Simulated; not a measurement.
**ZnO: what 5 defects on Zn sites do to their neighbours**

Host: ZnO (wurtzite type, P6_3mc), a cell from the COD. Each run holds one defect in a supercell and relaxes the ions at the host's lattice; DFT with the program (plane waves and PAW, scalar-relativistic, PBE). Charged cells have a uniform background.

(1) Which defects push their neighbours away, and which pull them in?

Answers

(1) 

| defect | cell charge | atoms in the cell | neighbours in the host (Å) | after relaxing (Å) | change (%) | gap on the mesh (eV) |
| --- | --- | --- | --- | --- | --- | --- |
| Li for Zn | -1 | 48 | 4 O at 1.98 | 1.95 | -1.2 | 0.9 |
| Be for Zn | 0 | 48 | 4 O at 1.98 | 1.68–1.74 | -13.3 | 0.9 |
| Na for Zn | -1 | 48 | 4 O at 1.98 | 2.13–2.17 | +8.7 | 0.8 |
| Mg for Zn | 0 | 48 | 4 O at 1.98 | 1.96 | -0.8 | 0.9 |
| Cd for Zn | 0 | 48 | 4 O at 1.98 | 2.15–2.17 | +9.0 | 0.7 |

The neighbours move outwards for Na for Zn (-1) and Cd for Zn. They move inwards for Li for Zn (-1), Be for Zn and Mg for Zn. The widest shell is that of Cd for Zn (+9.0 %), the tightest that of Be for Zn (-13.3 %). Over the substituted atoms the rank correlation of the mean distance with the covalent radius of the new atom is 0.90; the charge of the cells differs too.

The perfect cells hold 48 atoms, so the defects feel their images. The calculated pressure of the neutral cells reaches 7 GPa. The atoms started on their sites, so minima off the site may be missed. Runs in which the defect rebuilt its surroundings (a neighbour moved by more than 0.75 Å, or the shell split) are left out, so the table shows the tamer cases.

Cost: 5 timed runs behind this (inputs of 48 atoms) took 2.2 to 10 min of wall time each (median 7.7 min), on 4 threads of AMD EPYC 9R45 (Zen 5) or Intel Xeon Platinum 8259CL (Skylake/Cascade Lake). Launch command: `dft run input.yaml --threads 4 --pin off --max-ram 8192MiB --backend cpu --events-out ev --progress --plain --runs-dir out`. The machines were shared with other jobs. The program was a development build.
